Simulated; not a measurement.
**MnAu under changes of volume**

One of the cells (16.827 Å³/atom); the others are scaled copies at fixed shape and fractional positions:

```
Au Mn
1.0
     3.18872    0.00000    0.00000
     0.00000    3.18872    0.00000
     0.00000    0.00000    3.30986
Au Mn
1 1
Direct
  0.00000 0.00000 0.00000
  0.50000 0.50000 0.50000
```

The cell comes from a database or a generator and needn't be the stable form of this composition.

```yaml
Program: an electronic-structure code
Functional: PBE0
Potentials_or_basis: built-in PAW
Cutoff: "420 eV (not typed: the program's choice for these potentials)"
k_mesh: 4 × 4 × 4
Occupations: fermi-dirac, width 0.05 eV
Spin: collinear spin, ferromagnetic start
Starting_moments: "[0.0, 4.0] μB"
```

```tsv
volume (Å³/atom)	energy over the lowest point (meV/atom)	pressure (GPa)
15.818	36.92	10.7
16.154	18.17	7.2
16.491	6.31	4.1
16.827	0.43	1.4
17.164	0.00	-1.0
17.500	4.35	-3.1
17.837	?	?
```

Problem. What does the run at 17.837 Å³/atom give?

Solution. Energy over the lowest point 12.81 meV/atom; pressure -5.0 GPa.

Worked out: A Birch-Murnaghan fit of order 3 (a polynomial in V^(-2/3)) to the other rows has its minimum at 17.02 Å³/atom with B0 = V·E''(V) = 121 GPa and B' = 5.0 at fixed shape and positions, which overstates the stiffness. It gives 12.97 meV/atom at 17.837 Å³/atom, against the run's 12.81, and -dE/dV = -5.0 GPa, against -5.0.

Energies are extrapolated to zero smearing.

Caveats: all runs use coarse meshes; the magnetic or orbital state may not be the lowest; the PAW data sets come from PBE, with cores solved anew for the run's functional, which leaves a small shift of forces and pressure; the thresholds are loose for stress.

Run times: 7 timed runs behind this (PBE0 single point; inputs of 2 atoms) took 61 to 81 s of wall time each (median 73 s), on 2 threads of Intel Xeon at 2.5 GHz (Skylake/Cascade Lake). Launch command: `dft run input.yaml --threads 2 --pin off --max-ram 5632MiB --backend cpu --events-out ev --progress --plain --runs-dir out`. The hosts were shared with other jobs. The program was a development build.
